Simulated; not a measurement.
The system is LiCuO2.

```xyz
4
Lattice="2.8529 -1.3486 0.0000 2.8529 1.3486 0.0000 -2.7086 0.0000 4.8005" Properties=species:S:1:pos:R:3 pbc="T T T"
Cu    0.0000    0.0000    0.0000
O     2.5995    0.0000    1.2104
O     0.3977    0.0000    3.5901
Li   -1.3543    0.0000    2.4002
```

The cell comes from a database or a generator and needn't be the stable form of this composition.

```yaml
Program: an electronic-structure code
Task: single point
Functional: PBE
Potentials_or_basis: built-in PAW
Cutoff: "420 eV (not typed: the program's choice for these potentials)"
k_mesh: 11 × 11 × 6
Occupations: fermi-dirac, width 0.05 eV
Spin: no spin polarisation
```

On this cell: pressure 6.3 GPa; largest force 0.314 eV/Å; band gap on the k mesh 0.46 eV, indirect (least direct gap 0.79 eV).

The same run follows on a disturbed copy (atoms moved at random, drawn with an rms of 0.05 Å):

```
CELL_PARAMETERS angstrom
2.85291 -1.34857 0.00000
2.85291 1.34857 0.00000
-2.70862 0.00000 4.80050
ATOMIC_POSITIONS crystal
Cu 0.98987 0.01780 0.00504
O 0.59672 0.54763 0.24803
O 0.41819 0.42091 0.74546
Li 0.99565 0.99904 0.48619
```

Problem. What changes?

Solution. The energy moves by +35.1 meV/atom; pressure 8.5 GPa; largest force 2.823 eV/Å; band gap on the k mesh 0.46 eV, indirect (least direct gap 0.80 eV).

Forces on the atoms (eV/Å):
```
Cu   0.176 -2.165 -1.802
O   -0.131  1.792  1.369
O    0.051  0.410  0.103
Li  -0.097 -0.037  0.331
```

Stress tensor (GPa, compression positive):
```
 4.64 -1.48 -1.42
-1.48 11.15  5.71
-1.42  5.71  9.59
```

Caveats: odd divisions of the mesh miss points on the zone boundary, where band edges often lie, so the gap on the mesh can be too wide.

A k mesh can miss the band edges.

Cost: of two timed runs behind this (PBE single point; inputs of 4 atoms), the shorter took 4.6 s of wall time and the longer 11 s, on 2 threads of AMD EPYC 7B13 (Zen 3). Launch command: `dft run input.yaml --threads 2 --pin off --max-ram 5120MiB --backend cpu --events-out ev --progress --plain --runs-dir out`. The hosts were shared, and the program was a development build.
